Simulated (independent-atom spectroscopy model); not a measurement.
Peak areas are calculated for a homogeneous solid (computed cross sections, dipole angular factors, TPP-2M paths, tabulated binding energies of the elements, no chemical shifts). The TPP-2M gap parameter is set to 0, which shortens the paths if the solid is an insulator. At this photon energy non-dipole terms are ignored and TPP-2M is extrapolated. Listed are full shells bound by more than 14 eV, with kinetic energy above 150 eV and area above 1 % of the strongest (a doublet is listed only if both partners pass the cuts on binding and kinetic energy, and then whole if its stronger partner passes 1 %); Auger lines and the 2s levels of N, O and F are left out, and shallow levels are bands in real solids. Conditions: photon energy 5414.7 eV, 90° between source and analyser; density 14.96 g/cm³.

Question: Every element of the compound shows at least one peak. Which elements are present, and in what ratio?

```
binding energy (eV)  relative intensity
               21.6                 2.4
               23.5                 2.0
               32.7                 4.5
               42.2                 2.6
               69.7                 2.8
               83.6                 3.5
              137.1                 1.7
              226.4                23.2
              237.9                17.5
              400.9                30.4
              463.4                16.3
              484.9                 4.2
              493.2                 3.0
              563.4                14.3
              714.6                11.6
              756.5                 6.4
              884.7                 7.2
             1735.0               100.0
             1793.0                73.5
             2194.0                93.6
             2469.0                45.0
             2708.0                32.4
             3929.0                32.9
             4156.0                16.0
             4465.0                 9.7
```

In this model the signal per atom, relative to the largest, is 1.00 for the peak at 1735.0, 0.988 for the peak at 3929.0.

Answer: Ta₃Sn. Assignments: 21.6 Ta 4f7/2, 23.5 Ta 4f5/2, 32.7 Ta 5p3/2, 42.2 Ta 5p1/2, 69.7 Ta 5s, 83.6 Sn 4p, 137.1 Sn 4s, 226.4 Ta 4d5/2, 237.9 Ta 4d3/2, 400.9 Ta 4p3/2, 463.4 Ta 4p1/2, 484.9 Sn 3d5/2, 493.2 Sn 3d3/2, 563.4 Ta 4s, 714.6 Sn 3p3/2, 756.5 Sn 3p1/2, 884.7 Sn 3s, 1735.0 Ta 3d5/2, 1793.0 Ta 3d3/2, 2194.0 Ta 3p3/2, 2469.0 Ta 3p1/2, 2708.0 Ta 3s, 3929.0 Sn 2p3/2, 4156.0 Sn 2p1/2, 4465.0 Sn 2s. Intensity over signal per atom gives Ta 100.0/1.00 ≈ 100, Sn 32.9/0.988 ≈ 33, in the ratio 3 : 1.
